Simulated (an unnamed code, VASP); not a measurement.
## One calculation of Ag2O, two programs

Contents of INCAR:

```
PREC = Accurate
ENCUT = 520
EDIFF = 1E-6
ISMEAR = -1
SIGMA = 0.05
LREAL = False
LASPH = True
NELM = 60
ALGO = Normal
ISIF = 2
LWAVE = False
LCHARG = False
MAGMOM = 0 0 0 0 0 0 0 0 0 0 0 0 0 0 0 0 0 0
LORBIT = 11
LSORBIT = True
GGA_COMPAT = False
LMAXMIX = 4
METAGGA = R2SCAN
LMIXTAU = True
```

KPOINTS

```
regular mesh
0
Gamma
  5 5 5
```

Contents of POSCAR:

```
Ag2O
1.0
    4.7180000000      0.0000000000      0.0000000000
    0.0000000000      4.7180000000      0.0000000000
    0.0000000000      0.0000000000      4.7180000000
Ag O
4 2
Direct
    0.7500000000      0.2500000000      0.7500000000
    0.7500000000      0.7500000000      0.2500000000
    0.2500000000      0.7500000000      0.7500000000
    0.2500000000      0.2500000000      0.2500000000
    0.5000000000      0.5000000000      0.5000000000
    0.0000000000      0.0000000000      0.0000000000
```

The input KPOINTS_OPT:

```
path GXMGRX,MR
15
line-mode
reciprocal
 0.0000000000  0.0000000000  0.0000000000  G
 0.0000000000  0.5000000000  0.0000000000  X

 0.0000000000  0.5000000000  0.0000000000  X
 0.5000000000  0.5000000000  0.0000000000  M

 0.5000000000  0.5000000000  0.0000000000  M
 0.0000000000  0.0000000000  0.0000000000  G

 0.0000000000  0.0000000000  0.0000000000  G
 0.5000000000  0.5000000000  0.5000000000  R

 0.5000000000  0.5000000000  0.5000000000  R
 0.0000000000  0.5000000000  0.0000000000  X

 0.5000000000  0.5000000000  0.0000000000  M
 0.5000000000  0.5000000000  0.5000000000  R
```

input.yaml

```yaml
crystal:
  lattice:
    - [4.718, 0.0, 0.0]
    - [0.0, 4.718, 0.0]
    - [0.0, 0.0, 4.718]
  atoms:
    - { symbol: Ag, position: [0.75, 0.25, 0.75] }
    - { symbol: Ag, position: [0.75, 0.75, 0.25] }
    - { symbol: Ag, position: [0.25, 0.75, 0.75] }
    - { symbol: Ag, position: [0.25, 0.25, 0.25] }
    - { symbol: O, position: [0.5, 0.5, 0.5] }
    - { symbol: O, position: [0.0, 0.0, 0.0] }
hamiltonian:
  xc: r2scan
  pseudopotentials: { kind: paw_fr }
magnetization:
  noncollinear: true
  spin_orbit: true
kpoints:
  mp_grid: { grid: [5, 5, 5] }
  band_path:
    path:
      - [[0.0, 0.0, 0.0], [0.0, 0.5, 0.0], [0.5, 0.5, 0.0], [0.0, 0.0, 0.0], [0.5, 0.5, 0.5], [0.0, 0.5, 0.0]]
      - [[0.5, 0.5, 0.0], [0.5, 0.5, 0.5]]
    npoints: 14
scf:
  occupations: { method: fermi_dirac, width: 0.05 }
  n_extra_bands: 15
output:
  forces: true
  stress: true
  eigenvalues: true
  fatbands: true
```

Alike in both runs: task band structure; functional r2SCAN; k mesh 5 × 5 × 5; occupations fermi-dirac, width 0.05 eV; spin-orbit coupling, no magnetisation.

|  | VASP | unnamed code |
| --- | --- | --- |
| version | VASP 6.6.1 | unnamed code |
| potentials or method | VASP PAW PBE potentials, release 64 (Ag, O) | unnamed-code PAW |
| plane-wave cutoff (eV) | 520 | 500 |
| valence electrons in the cell | 56 | 88 |

The unnamed code gave:

- gap on the k mesh at the Fermi level (eV): 0.14
- least direct gap on the mesh (eV): 0.14
- gap along the band path (eV): 0.14
- pressure (GPa): 2.1

What did VASP give for the same quantities?

gap on the k mesh at the Fermi level (eV): 0.13; least direct gap on the mesh (eV): 0.13; gap along the band path (eV): 0.13; pressure (GPa): 1.9.

The two sets of potentials don't hold the same shells in valence.

Caveats: the PAW data sets were made with another functional, which shifts forces and pressure a little (VASP); the PAW data sets come from PBE, with cores solved anew for the run's functional, which leaves a small shift of forces and pressure (unnamed code).

How long it took:

|  | VASP | unnamed code |
| --- | --- | --- |
| wall time | not given | 248 s |
| run on | 1 core | 2 threads |
| processor | Intel Xeon 6975P-C (Granite Rapids) | Arm Neoverse V1 |
| launch command | `mpirun -np 1 vasp_ncl > vasp.out` | `dft run input.yaml --threads 2 --pin off --max-ram 5632MiB --backend cpu --events-out ev --progress --plain --runs-dir out` |

Each time is that of a single run on a shared host, so it is rough. A time includes anything else that the run computed. The unnamed code was a development build.
